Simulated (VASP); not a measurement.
# PbI2 in VASP: how settings move the PBE single point

Aim: see what changed inputs do to the PBE single point of the known phase of PbI2 with 3 atoms a cell, under -2.2 % equal strain in all directions.

Program: VASP 6.6.1. PAW datasets, plane waves. Calculated at 0 K for a non-magnetic cell.

### 1 The system as given

The cell comes from an earlier relaxation with r2SCAN+rVV10 in another program, then strained, with the atoms relaxed again.

Space group P-3m1 (No. 164), trigonal; a = 4.466 Å, c = 6.888 Å in the conventional setting, 39.66 Å³ an atom. Near Pb stand 6 I at 3.21 Å; near I stand 3 Pb at 3.21 Å.

As a file:

```
CELL_PARAMETERS angstrom
4.46619 0.00000 0.00000
-2.23310 3.86784 0.00000
0.00000 0.00000 6.88759
ATOMIC_POSITIONS crystal
Pb 0.00000 0.00000 0.00000
I 0.33333 0.66667 0.27659
I 0.66667 0.33333 0.72341
```

### 2 The reference run

File INCAR:

```
ENCUT = 520.000000
SIGMA = 0.020000
EDIFF = 1.00e-07
GGA = PE
PREC = Accurate
IBRION = -1
ISIF = 2
ISMEAR = -1
NBANDS = 21
NELM = 120
NSW = 0
LASPH = .TRUE.
LCHARG = .TRUE.
LELF = .TRUE.
LWAVE = .FALSE.
LREAL = .FALSE.
```

File KPOINTS:

```
KPOINTS created by Atomic Simulation Environment
0
Gamma
6 6 4
0 0 0
```

File POSCAR:

```
Pb I
 1.0000000000000000
     4.4661932243267133    0.0000000000288675    0.0000000000000000
    -2.2330966121883566    3.8678367904624325    0.0000000000000000
     0.0000000000000000    0.0000000000000000    6.8875865178000000
 Pb  I
   1   2
Cartesian
  0.0000000000000000  0.0000000000000000  0.0000000000000000
 -0.0000000000166664  2.5785578603179107  1.9050672524090233
  2.2330966121550238  1.2892789301733891  4.9825192653909784
```

A file KPOINTS_OPT adds named points for the levels; it doesn't enter the self-consistent loop.

Potentials: the recommended PBE PAW datasets, 28 valence electrons.

Run with:

```
$ mpirun -np 1 vasp_std
```

The closing lines of the self-consistent loop in OSZICAR:

```text
DAV:  11    -0.848452769251E+01   -0.13640E-04   -0.36180E-05  1294   0.340E-02    0.145E-02
DAV:  12    -0.848452941682E+01   -0.17243E-05   -0.80364E-06  1153   0.161E-02    0.208E-03
DAV:  13    -0.848452951142E+01   -0.94604E-07   -0.55009E-07  1284   0.401E-03
   1 F= -.84845295E+01 E0= -.84845295E+01  d E =-.143541E-10
```

It took 66 s on 1 MPI rank of Intel Xeon Platinum 8488C, shared host; peak memory 0.29 GiB.

Values of the reference: energy (σ→0) -8.4845 eV, pressure 2.49 GPa, gap on the mesh 2.11 eV.

### 3 Variant 1

File INCAR:

```
EDIFF = 1.00e-07
GGA = PE
PREC = Accurate
IBRION = -1
ISIF = 2
NBANDS = 21
NELM = 120
NSW = 0
LASPH = .TRUE.
LCHARG = .FALSE.
LWAVE = .FALSE.
LREAL = .FALSE.
ENCUT = 450
ALGO = All
ISMEAR = 2
SIGMA = 0.1
```

KPOINTS is that of step 2.

POSCAR is that of step 2.

Run with:

```
$ mpirun -np 1 vasp_std
```

Printed to the terminal (iteration lines stand in OSZICAR):

```text
POSCAR found type information on POSCAR PbI
 POSCAR found :  2 types and       3 ions
 LDA part: xc-table for (Slater+PW92), standard interpolation
 POSCAR, INCAR and KPOINTS ok, starting setup
 FFT: planning ... GRIDC
 FFT: planning ... GRID_SOFT
 FFT: planning ... GRID
 WAVECAR not read
 entering main loop
 gam= 0.000 g(H,U,f)=  0.820E+00 0.661E+00 0.146E-04 ort(H,U,f) = 0.000E+00 0.000E+00 0.000E+00
 gam= 0.000 trial= 0.400  step=  0.3496 mean=  0.4000
 gam= 0.209 g(H,U,f)=  0.263E+00 0.467E-01 0.341E-06 ort(H,U,f) =-0.183E+00 0.171E+00 0.247E-05
 gam= 0.209 trial= 0.395  step=  0.2969 mean=  0.3950
 gam= 0.154 g(H,U,f)=  0.395E-01 0.814E-02 0.173E-07 ort(H,U,f) =-0.265E-01 0.268E-01-0.171E-06
 gam= 0.154 trial= 0.385  step=  0.5934 mean=  0.3851
 gam= 0.197 g(H,U,f)=  0.804E-02 0.133E-02 0.291E-07 ort(H,U,f) =-0.509E-02 0.501E-02 0.180E-07
 gam= 0.197 trial= 0.406  step=  0.5386 mean=  0.4060
 gam= 0.432 g(H,U,f)=  0.398E-02 0.682E-04 0.129E-10 ort(H,U,f) =-0.522E-03 0.438E-03-0.207E-09
 gam= 0.432 trial= 0.419  step=  0.3636 mean=  0.4192
 gam= 0.148 g(H,U,f)=  0.560E-03 0.380E-04 0.406E-09 ort(H,U,f) =-0.100E-03 0.137E-03-0.155E-08
 gam= 0.148 trial= 0.414  step=  0.6342 mean=  0.4137
 gam= 0.253 g(H,U,f)=  0.141E-03 0.102E-04 0.475E-11 ort(H,U,f) =-0.270E-04 0.297E-04-0.563E-11
 gam= 0.253 trial= 0.436  step=  0.4718 mean=  0.4357
 gam= 0.379 g(H,U,f)=  0.532E-04 0.415E-05 0.485E-10 ort(H,U,f) =-0.121E-04 0.536E-05 0.306E-11
 gam= 0.379 trial= 0.439  step=  0.4796 mean=  0.4393
 gam= 0.196 g(H,U,f)=  0.106E-04 0.639E-06 0.315E-11 ort(H,U,f) = 0.416E-05 0.214E-05 0.128E-10
 gam= 0.196 trial= 0.443  step=  0.4900 mean=  0.4434
 gam= 0.000 g(H,U,f)=  0.550E-05 0.684E-07 0.344E-11 ort(H,U,f) = 0.277E-05 0.265E-06-0.582E-11
 gam= 0.000 trial= 0.448  step=  0.7621 mean=  0.4480
 gam= 0.000 g(H,U,f)=  0.568E-05 0.343E-06 0.788E-11 ort(H,U,f) =-0.228E-05 0.339E-07-0.521E-11
 gam= 0.000 trial= 0.479  step=  0.2705 mean=  0.4794
 gam= 0.000 g(H,U,f)=  0.890E-06 0.505E-07 0.120E-12 ort(H,U,f) = 0.147E-05 0.120E-06 0.970E-12
 gam= 0.000 trial= 0.459  step=  0.4263 mean=  0.4585
 gam= 0.000 g(H,U,f)=  0.571E-06 0.192E-07 0.214E-14 ort(H,U,f) = 0.596E-06 0.300E-07-0.137E-13
 gam= 0.000 trial= 0.455  step=  0.9328 mean=  0.4553
 gam= 0.000 g(H,U,f)=  0.247E-06 0.944E-08 0.798E-13 ort(H,U,f) = 0.293E-06 0.124E-07-0.113E-13
 gam= 0.000 trial= 0.503  step=  0.2692 mean=  0.5031
 gam= 0.000 g(H,U,f)=  0.172E-06 0.328E-08 0.141E-15 ort(H,U,f) = 0.181E-06 0.513E-08 0.237E-14
 gam= 0.000 trial= 0.480  step=  0.4579 mean=  0.4797
 final diagonalization occupied
```

OSZICAR:

```text
N       E                     dE             d eps       ncg     rms           ort
DAV:   1     0.223866869750E+03    0.22387E+03   -0.11316E+04   504   0.115E+03
DAV:   2     0.130693954628E+02   -0.21080E+03   -0.20130E+03   504   0.284E+02
DAV:   3    -0.784700776235E+01   -0.20916E+02   -0.20662E+02   504   0.991E+01
DAV:   4    -0.862261053393E+01   -0.77560E+00   -0.77499E+00   504   0.221E+01
DAV:   5    -0.864287503393E+01   -0.20265E-01   -0.20263E-01   504   0.307E+00
SDA:   6    -0.816167872642E+01    0.48120E+00   -0.20263E-01   504   0.148E+01   0.000E+00
CGA:   7    -0.842146037231E+01   -0.25978E+00   -0.25899E+00   504   0.310E+00  -0.118E-01
CGA:   8    -0.846718535456E+01   -0.45725E-01   -0.45676E-01   504   0.476E-01   0.304E-03
CGA:   9    -0.848132324767E+01   -0.14138E-01   -0.14149E-01   504   0.937E-02  -0.834E-04
CGA:  10    -0.848383537393E+01   -0.25121E-02   -0.25179E-02   504   0.405E-02  -0.838E-04
CGA:  11    -0.848456410991E+01   -0.72874E-03   -0.72975E-03   504   0.598E-03   0.371E-04
CGA:  12    -0.848475584228E+01   -0.19173E-03   -0.19144E-03   504   0.151E-03   0.269E-05
CGA:  13    -0.848479160580E+01   -0.35764E-04   -0.35885E-04   504   0.574E-04  -0.675E-05
CGA:  14    -0.848480488246E+01   -0.13277E-04   -0.13150E-04   504   0.113E-04   0.631E-05
SDA:  15    -0.848480801307E+01   -0.31306E-05   -0.30601E-05   504   0.557E-05   0.303E-05
SDA:  16    -0.848480978419E+01   -0.17711E-05   -0.21234E-05   504   0.602E-05  -0.224E-05
SDA:  17    -0.848481043227E+01   -0.64808E-06   -0.81446E-06   504   0.940E-06   0.159E-05
SDA:  18    -0.848481062264E+01   -0.19037E-06   -0.20045E-06   504   0.590E-06   0.626E-06
SDA:  19    -0.848481097054E+01   -0.34789E-06   -0.27529E-06   504   0.257E-06   0.305E-06
SDA:  20    -0.848481098346E+01   -0.12929E-07   -0.34563E-07   504   0.175E-06   0.186E-06
   1 F= -.84848110E+01 E0= -.84848097E+01  d E =-.510413E-05
```

OUTCAR, selected sections:

```text
k-points           NKPTS =     24   k-points in BZ     NKDIM =     24   number of bands    NBANDS=     21

   NELECT =      28.0000    total number of electrons

   dimension x,y,z NGX =    32 NGY =   32 NGZ =   48
   dimension x,y,z NGXF=    64 NGYF=   64 NGZF=   96

  energy-cutoff  :      450.00
  volume of cell :      118.98
      direct lattice vectors                 reciprocal lattice vectors
     4.466193224  0.000000000  0.000000000     0.223904330  0.129271225  0.000000000
    -2.233096612  3.867836790  0.000000000    -0.000000000  0.258542450  0.000000000
     0.000000000  0.000000000  6.887586518     0.000000000  0.000000000  0.145188739

 k-points in reciprocal lattice and weights: KPOINTS created by Atomic Simulation Env
   0.00000000  0.00000000  0.00000000       0.007
   0.16666667 -0.00000000  0.00000000       0.042
   0.33333333 -0.00000000  0.00000000       0.042
   0.50000000 -0.00000000  0.00000000       0.021
   0.16666667  0.16666667  0.00000000       0.042
   0.33333333  0.16666667  0.00000000       0.083
   0.33333333  0.33333333  0.00000000       0.014
   0.00000000  0.00000000  0.25000000       0.014
[... 16 more k-points ...]

 E-fermi :   3.4738

 k-point     1 :       0.0000    0.0000    0.0000
  band No.  band energies     occupation
      1     -12.9419      2.00000
      2     -12.9419      2.00000
      3     -12.9208      2.00000
      4     -12.9150      2.00000
      5     -12.9150      2.00000
      6      -9.1801      2.00000
      7      -8.3454      2.00000
      8      -3.8695      2.00000
      9       1.9928      2.00000
     10       2.2461      2.00000
     11       2.2461      2.00000
     12       2.2619      2.00000
     13       2.2619      2.00000
     14       2.4100      2.00000
     15       5.8373      0.00000
     16       6.6535      0.00000
     17       6.6535      0.00000
     18       9.8718      0.00000
     19      10.4528      0.00000
     20      10.9212      0.00000
     21      11.2174      0.00000

 k-point     2 :       0.1667   -0.0000    0.0000
  band No.  band energies     occupation
      1     -12.9518      2.00000
      2     -12.9370      2.00000
      3     -12.9195      2.00000
      4     -12.9161      2.00000
      5     -12.9142      2.00000
      6      -9.0445      2.00000
      7      -8.2836      2.00000
      8      -3.9071      2.00000
      9       0.8656      2.00000
     10       1.4857      2.00000
     11       1.7402      2.00000
     12       2.5001      2.00000
     13       2.5760      2.00000
     14       3.0257      2.00000
     15       6.0997      0.00000
     16       6.4952      0.00000
     17       6.7633      0.00000
     18       9.4914      0.00000
     19      10.2096      0.00000
     20      10.8751      0.00000
     21      11.2435      0.00000

[... the tables of k-points 3 to 24 left out ...]

  Total        1.9055262      1.9055262      1.7866068      0.0000000     -0.0000000      0.0000000
  in kB       25.6597721     25.6597721     24.0584065      0.0000000     -0.0000000      0.0000000
  external PRESSURE =      25.1259836 kB  Pullay stress =       0.0000000 kB

 POSITION                                       TOTAL-FORCE (eV/Angst)
 -----------------------------------------------------------------------------------
      0.00000      0.00000      0.00000        -0.000000     -0.000000      0.000000
     -0.00000      2.57856      1.90507        -0.000000      0.000000      0.067441
      2.23310      1.28928      4.98252         0.000000     -0.000000     -0.067441
 -----------------------------------------------------------------------------------
    total drift:                               -0.000000      0.000000     -0.000000

  FREE ENERGIE OF THE ION-ELECTRON SYSTEM (eV)
  ---------------------------------------------------
  free  energy   TOTEN  =        -8.4848109835 eV

  energy  without entropy=       -8.4848058793  energy(sigma->0) =       -8.48480971
```

Wall time 49 s (1 MPI rank of Intel Xeon Platinum 8488C, shared host); peak memory 0.27 GiB.

Changed: ENCUT = 450, ALGO = All, ISMEAR = 2, SIGMA = 0.1. VASP runs to the end. Against the reference the energy moves by -0.1 meV/atom. Methfessel–Paxton smearing doesn't suit an insulator: it can give occupations over two and under zero at the band edges, with a Fermi level inside a band.

### 4 Variant 2

File INCAR:

```
ENCUT = 520.000000
SIGMA = 0.020000
EDIFF = 1.00e-07
GGA = PE
IBRION = -1
ISIF = 2
ISMEAR = -1
NBANDS = 21
NELM = 120
NSW = 0
LASPH = .TRUE.
LCHARG = .FALSE.
LWAVE = .FALSE.
LREAL = .FALSE.
PREC = Normal
```

KPOINTS is that of step 2.

POSCAR is that of step 2.

Run with:

```
$ mpirun -np 1 vasp_std
```

Printed to the terminal (iteration lines stand in OSZICAR):

```text
POSCAR found type information on POSCAR PbI
 POSCAR found :  2 types and       3 ions
 LDA part: xc-table for (Slater+PW92), standard interpolation
 POSCAR, INCAR and KPOINTS ok, starting setup
 FFT: planning ... GRIDC
 FFT: planning ... GRID_SOFT
 FFT: planning ... GRID
 WAVECAR not read
 entering main loop
```

OSZICAR:

```text
N       E                     dE             d eps       ncg     rms          rms(c)
DAV:   1     0.228429552935E+03    0.22843E+03   -0.11810E+04  1008   0.118E+03
DAV:   2     0.125924087995E+02   -0.21584E+03   -0.20735E+03  1073   0.293E+02
DAV:   3    -0.789763210474E+01   -0.20490E+02   -0.20264E+02  1314   0.994E+01
DAV:   4    -0.862591614531E+01   -0.72828E+00   -0.72757E+00  1364   0.216E+01
DAV:   5    -0.864246363944E+01   -0.16547E-01   -0.16547E-01  1368   0.282E+00    0.391E+00
DAV:   6    -0.848421947114E+01    0.15824E+00   -0.39443E-01  1366   0.406E+00    0.262E+00
DAV:   7    -0.848254756008E+01    0.16719E-02   -0.15735E-01  1376   0.186E+00    0.110E+00
DAV:   8    -0.848427175233E+01   -0.17242E-02   -0.20431E-02  1153   0.122E+00    0.222E-01
DAV:   9    -0.848440643427E+01   -0.13468E-03   -0.22539E-03  1193   0.356E-01    0.106E-01
DAV:  10    -0.848453128071E+01   -0.12485E-03   -0.33630E-04  1168   0.136E-01    0.288E-02
DAV:  11    -0.848454491921E+01   -0.13638E-04   -0.36178E-05  1294   0.340E-02    0.145E-02
DAV:  12    -0.848454664372E+01   -0.17245E-05   -0.80365E-06  1153   0.161E-02    0.209E-03
DAV:  13    -0.848454673831E+01   -0.94593E-07   -0.55003E-07  1284   0.401E-03
   1 F= -.84845467E+01 E0= -.84845467E+01  d E =-.143541E-10
```

From OUTCAR:

```text
k-points           NKPTS =     24   k-points in BZ     NKDIM =     24   number of bands    NBANDS=     21

   NELECT =      28.0000    total number of electrons

   dimension x,y,z NGX =    28 NGY =   28 NGZ =   40
   dimension x,y,z NGXF=    56 NGYF=   56 NGZF=   80

  energy-cutoff  :      520.00
  volume of cell :      118.98
      direct lattice vectors                 reciprocal lattice vectors
     4.466193224  0.000000000  0.000000000     0.223904330  0.129271225  0.000000000
    -2.233096612  3.867836790  0.000000000    -0.000000000  0.258542450  0.000000000
     0.000000000  0.000000000  6.887586518     0.000000000  0.000000000  0.145188739

 k-points in reciprocal lattice and weights: KPOINTS created by Atomic Simulation Env
   0.00000000  0.00000000  0.00000000       0.007
   0.16666667 -0.00000000  0.00000000       0.042
   0.33333333 -0.00000000  0.00000000       0.042
   0.50000000 -0.00000000  0.00000000       0.021
   0.16666667  0.16666667  0.00000000       0.042
   0.33333333  0.16666667  0.00000000       0.083
   0.33333333  0.33333333  0.00000000       0.014
   0.00000000  0.00000000  0.25000000       0.014
[... 16 more k-points ...]

 E-fermi :   3.8022

 k-point     1 :       0.0000    0.0000    0.0000
  band No.  band energies     occupation
      1     -12.9420      2.00000
      2     -12.9420      2.00000
      3     -12.9209      2.00000
      4     -12.9151      2.00000
      5     -12.9151      2.00000
      6      -9.1802      2.00000
      7      -8.3454      2.00000
      8      -3.8698      2.00000
      9       1.9927      2.00000
     10       2.2461      2.00000
     11       2.2461      2.00000
     12       2.2620      2.00000
     13       2.2620      2.00000
     14       2.4099      2.00000
     15       5.8371      0.00000
     16       6.6534      0.00000
     17       6.6534      0.00000
     18       9.8714      0.00000
     19      10.4525      0.00000
     20      10.9206      0.00000
     21      11.2166      0.00000

 k-point     2 :       0.1667   -0.0000    0.0000
  band No.  band energies     occupation
      1     -12.9520      2.00000
      2     -12.9371      2.00000
      3     -12.9196      2.00000
      4     -12.9162      2.00000
      5     -12.9143      2.00000
      6      -9.0445      2.00000
      7      -8.2836      2.00000
      8      -3.9074      2.00000
      9       0.8656      2.00000
     10       1.4857      2.00000
     11       1.7402      2.00000
     12       2.5001      2.00000
     13       2.5760      2.00000
     14       3.0257      2.00000
     15       6.0995      0.00000
     16       6.4951      0.00000
     17       6.7632      0.00000
     18       9.4911      0.00000
     19      10.2093      0.00000
     20      10.8746      0.00000
     21      11.2375      0.00000

[... the tables of k-points 3 to 24 left out ...]

  Total        1.8924435      1.8924435      1.7748728      0.0000000     -0.0000000     -0.0000000
  in kB       25.4836008     25.4836008     23.9003967      0.0000000     -0.0000000     -0.0000000
  external PRESSURE =      24.9558661 kB  Pullay stress =       0.0000000 kB

 POSITION                                       TOTAL-FORCE (eV/Angst)
 -----------------------------------------------------------------------------------
      0.00000      0.00000      0.00000        -0.000000      0.000000      0.000000
     -0.00000      2.57856      1.90507        -0.000000      0.000000      0.067234
      2.23310      1.28928      4.98252         0.000000     -0.000000     -0.067234
 -----------------------------------------------------------------------------------
    total drift:                               -0.000000     -0.000000     -0.000000

  FREE ENERGIE OF THE ION-ELECTRON SYSTEM (eV)
  ---------------------------------------------------
  free  energy   TOTEN  =        -8.4845467383 eV

  energy  without entropy=       -8.4845467383  energy(sigma->0) =       -8.48454674
```

It took 37 s on 1 MPI rank of Intel Xeon Platinum 8488C, shared host; peak memory 0.21 GiB.

Changed: PREC = Normal. The run ends normally. Against the reference the energy moves by less than 0.1 meV/atom.

### 5 Comparison

| run | changed | ending | energy change (meV/atom) | pressure (GPa) | gap on the mesh (eV; negative: overlap) | electronic steps | time | usable |
| --- | --- | --- | --- | --- | --- | --- | --- | --- |
| ref. | – | converged | 0 | 2.5 | 2.11 | 13 | 66 s | yes |
| 1 | ENCUT = 450, ALGO = All, ISMEAR = 2, SIGMA = 0.1 | converged | -0.1 | 2.5 | 2.11 | 20 | 49 s | yes |
| 2 | PREC = Normal | converged | 0.0 | 2.5 | 2.11 | 13 | 37 s | yes |

Of 2 altered inputs, 2 gave usable results. Among the usable ones with comparable energies, «ENCUT = 450, ALGO = All, ISMEAR = 2, SIGMA = 0.1» moves the energy most, by -0.1 meV/atom.
